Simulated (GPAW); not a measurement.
**SnPt: equation of state with PBEsol**

The system is SnPt.

```xyz
4
Lattice="4.1014 0.0000 0.0000 -2.0507 3.5519 0.0000 0.0000 0.0000 5.4405" Properties=species:S:1:pos:R:3 pbc="T T T"
Pt    0.0000    0.0000    2.7203
Pt    0.0000    0.0000    0.0000
Sn    2.0507    1.1840    4.0804
Sn    0.0000    2.3679    1.3601
```

```
Program             : GPAW 26.7.0
Task                : equation of state
Functional          : PBEsol
Potentials or basis : PAW data sets generated in the run's folder for this functional
Cutoff              : 600 eV
Basis               : pw
k mesh              : 8 × 8 × 5
Occupations         : fermi-dirac, width 0.05 eV
Spin                : no spin polarisation
```

```json
{"Equilibrium volume": "19.96 Å³/atom", "Bulk modulus at fixed shape and positions": "148 GPa", "Pressure derivative of the bulk modulus": "5.2"}
```

Energy against volume, from the lowest point:
```csv
volume (Å³/atom),energy (meV/atom)
18.625,47.17
19.022,22.05
19.418,6.70
19.814,0.00
20.210,0.94
20.607,8.61
21.003,22.24
```

Run time: 2.8 min on 4 MPI ranks on Arm Neoverse V2, with other jobs on the host, peak memory 0.39 GiB a rank.

Caveat: the cell was scaled at fixed shape and fractional positions, which overstates the stiffness of a crystal with free parameters, most of all of layers and chains. Spin-orbit coupling is left out, which matters for the levels of Pt.
